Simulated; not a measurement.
## Trial inputs on Na$_{3}$N

The reference input for the program (plane-wave DFT with PAW):

```yaml
crystal:
  lattice:
    - [4.745958, 0.0, 0.0]
    - [0.0, 4.745958, 0.0]
    - [0.0, 0.0, 4.745958]
  atoms:
    - { symbol: Na, position: [0.5, 0.0, 0.0] }
    - { symbol: Na, position: [0.0, 0.0, 0.5] }
    - { symbol: Na, position: [0.0, 0.5, 0.0] }
    - { symbol: "N", position: [0.0, 0.0, 0.0] }
basis:
  ecutwfc: 420
kpoints:
  mp_grid: { grid: [4, 4, 4] }
hamiltonian:
  xc: pbe
scf:
  occupations: { method: gaussian, width: 0.1 }
output:
  forces: true
  stress: true
  eigenvalues: true
```

Command:

```bash
dft run input.yaml --threads 1 --pin off --max-ram 1331MiB --backend cpu --events-out ev --progress --plain --runs-dir out
```

The run converges in 7 SCF iterations on 10 irreducible k-points: pressure -0.03 GPa, no gap.

These settings were drawn at random to show what each does; none of the numbers is a converged property of the crystal. Each trial's input is given as a difference from the reference's; energies are extrapolated to zero smearing where there is one, and pressure is positive in compression.

Trial 1:

```diff
 kpoints:
-  mp_grid: { grid: [4, 4, 4] }
+  mp_grid: { kspacing: 0.88 }
 scf:
+  lower_state_search: "off"
```

The run converges in 6 SCF iterations on 4 irreducible k-points: energy 56.8 meV per atom above the reference, pressure 0.22 GPa, no gap.

Trial 2:

```diff
 hamiltonian:
+  hubbard: { sites: [{ species: "N", l: p, u_eff: 5.1 }] }
 scf:
+  lower_state_search: standard
+  n_extra_bands: 8
```

The run converges in 9 SCF iterations on 10 irreducible k-points: pressure -1.08 GPa, no gap. It warns that the count of filled bands differs between k-points. Under a U the state reached may not be the lowest.

Trial 3:

```diff
 basis:
-  ecutwfc: 420
+  ecutwfc: "8 Ha"
+  ecutrho_ratio: 6
 kpoints:
-  mp_grid: { grid: [4, 4, 4] }
+  mp_grid: { grid: [2, 2, 2] }
 hamiltonian:
-  xc: pbe
+  xc: blyp
```

The run converges in 8 SCF iterations on 4 irreducible k-points: pressure -0.16 GPa (unreliable at so low a cutoff), no gap. It warns that the cutoff lies under the recommended one, 420 eV for these potentials.

Trial 4:

```diff
 crystal:
   atoms:
-    - { symbol: Na, position: [0.5, 0.0, 0.0] }
-    - { symbol: Na, position: [0.0, 0.0, 0.5] }
-    - { symbol: Na, position: [0.0, 0.5, 0.0] }
-    - { symbol: "N", position: [0.0, 0.0, 0.0] }
+    - { symbol: Na, position: [1.293, 0.65, 0.941] }
+    - { symbol: Na, position: [0.793, 0.65, 1.441] }
+    - { symbol: Na, position: [0.793, 1.15, 0.941] }
+    - { symbol: "N", position: [0.793, 0.65, 0.941] }
 basis:
-  ecutwfc: 420
+  ecutwfc: 220
+  ecutrho_ratio: -4
 hamiltonian:
-  xc: pbe
+  xc: pw92
 scf:
+  n_extra_bands: 1
+  max_iter: 63
```

The program refuses the input:

```text
Error: YAML parse error: error: line 13 column 18: invalid u32
```

Next try, with these keys changed back:

```diff
 basis:
-  ecutrho_ratio: -4
```

The run converges in 8 SCF iterations on 10 irreducible k-points: pressure -2.31 GPa (unreliable at so low a cutoff), no gap. It warns that the cutoff lies under the recommended one, 420 eV for these potentials.

Trial 5:

```diff
 basis:
-  ecutwfc: 420
+  ecutwfc: 490
 scf:
-  occupations: { method: gaussian, width: 0.1 }
+  occupations: { method: tetrahedron }
+magnetization:
+  spin_polarized: true
+  initial_magnetization: 4.0
```

The run converges in 20 SCF iterations on 10 irreducible k-points: energy 0.65 meV per atom below the reference, pressure -0.03 GPa, no gap, cell moment 0.00 μB. It warns that the printed bands weren't solved further after the SCF; that the starting moments were lost; that the state wasn't tested for a lower one; that forces and stress under tetrahedra may miss the energy's slope.

Trial 6:

```diff
 scf:
+  eigensolver: { mixed_precision: false }
+  max_iter: 94
 output:
-  forces: true
+  forces: false
```

The run converges in 7 SCF iterations on 10 irreducible k-points: energy 0.10 meV per atom below the reference, pressure -0.03 GPa, no gap.

Trial 7:

```diff
-basis:
-  ecutwfc: 420
+basis: {}
 kpoints:
-  mp_grid: { grid: [4, 4, 4] }
+  mp_grid: { grid: [1, 3, 2] }
 scf:
+  n_extra_bands: 8
+  smearing: 0.1
+  max_iter: 81
+relax:
+  adjacent_minimum: "off"
+  f_tol: 0.008
+  max_steps: 5
```

The program refuses the input:

```text
Error: YAML parse error: error: line 19 column 3: unknown field `smearing`, expected one of max_iter, algorithm, n_extra_bands, self_checks, convergence, lower_state_search, omitted_lower_state_checks, lower_solution_reach, mixing, occupations, eigensolver, initial_density, exx
```

Next try, without the unknown key:

```diff
 scf:
-  smearing: 0.1
```

The relaxation ends after 1 step and 11 SCF iterations, 0.00 meV per atom in free energy under its start, at 26.72 Å³/atom: energy 97.8 meV per atom above the reference, pressure 0.46 GPa, no gap. It warns that the SCF threshold is loose for the stress; that the mesh lowers the symmetry.

Trial 8:

```diff
 scf:
-  occupations: { method: gaussian, width: 0.1 }
+  occupations: { method: tetrahedron }
```

The run converges in 6 SCF iterations on 10 irreducible k-points: energy 0.80 meV per atom above the reference, pressure -0.03 GPa, no gap. It warns that the printed bands weren't solved further after the SCF; that forces and stress under tetrahedra may miss the energy's slope.

Run times: 9 of the runs behind this (inputs of 4 atoms) took 1.6 to 13 s of wall time each (median 2.6 s), on one thread (processor not recorded). Of these: BLYP single point, 1.8 s; PBE single point (5 runs), 1.7 to 13 s each; PBE relaxation, 3 s; PBE+U single point, 4.8 s. Each time covers all that its run computed. The program was a development build.
